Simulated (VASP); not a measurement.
## NiH: relaxation of cell and atoms with PBE

NiH:

```xyz
2
Lattice="0.0000 1.8610 1.8610 1.8610 0.0000 1.8610 1.8610 1.8610 0.0000" Properties=species:S:1:pos:R:3 pbc="T T T"
Ni    0.0000    0.0000    0.0000
H     1.8610    1.8610    1.8610
```

The cell comes from a database or a generator and needn't be the stable form of this composition.

| Property | Result |
| --- | --- |
| Program | VASP 6.6.1 |
| Task | relaxation of cell and atoms |
| Functional | PBE |
| Potentials or basis | VASP PAW PBE potentials, release 64 (Ni, H) |
| Cutoff | 600 eV |
| k mesh | 20 × 20 × 20 |
| Occupations | gaussian, width 0.1 eV |
| Spin | no spin polarisation |
| Dipole correction | no |
| Further INCAR settings | ALGO = Fast; EDIFF = 1e-06; IBRION = 2; EDIFFG = -0.005; NSW = 100; ISIF = 3 |

| Item | Value |
| --- | --- |
| Relaxed volume | 6.45 Å³/atom |
| Relaxed cell | a = 2.632 Å, b = 2.632 Å, c = 2.632 Å, α = 60.00°, β = 60.00°, γ = 60.00° |
| Space group after relaxing (to 0.05 Å) | Fm-3m (No. 225) |
| Energy gained by relaxing | 0.0 meV/atom |
| Ionic steps | 5 |
| Pressure after relaxing | 0.0 GPa |
| Band gap on the k mesh | none (metal or under the smearing width) |

Final structure:
```
Ni H
1.0
     0.00000    1.86136    1.86136
     1.86136    0.00000    1.86136
     1.86136    1.86136    0.00000
Ni H
1 1
Direct
  0.00000 0.00000 0.00000
  0.50000 0.50000 0.50000
```

Levels at points of the mesh, in eV from the Fermi level:
```
           k point  band 4  band 5  band 6  band 7  band 8  band 9
(0.00, 0.00, 0.00)   -1.97   -1.16   -1.16   14.47   20.95   20.95
(0.50, 0.00, 0.00)   -2.20   -0.47   -0.47    3.67   12.60   20.39
(0.50, 0.50, 0.00)   -0.26   -0.26    0.45    3.60   10.83   10.83
```

Run time: 58 s on 1 thread of Intel(R) Xeon(R) Platinum 8375C CPU @ 2.90GHz (Ice Lake) (shared host), peak memory 0.18 GiB.

Spin polarisation is off, so any magnetic state and its effect on volume and gap are missing.
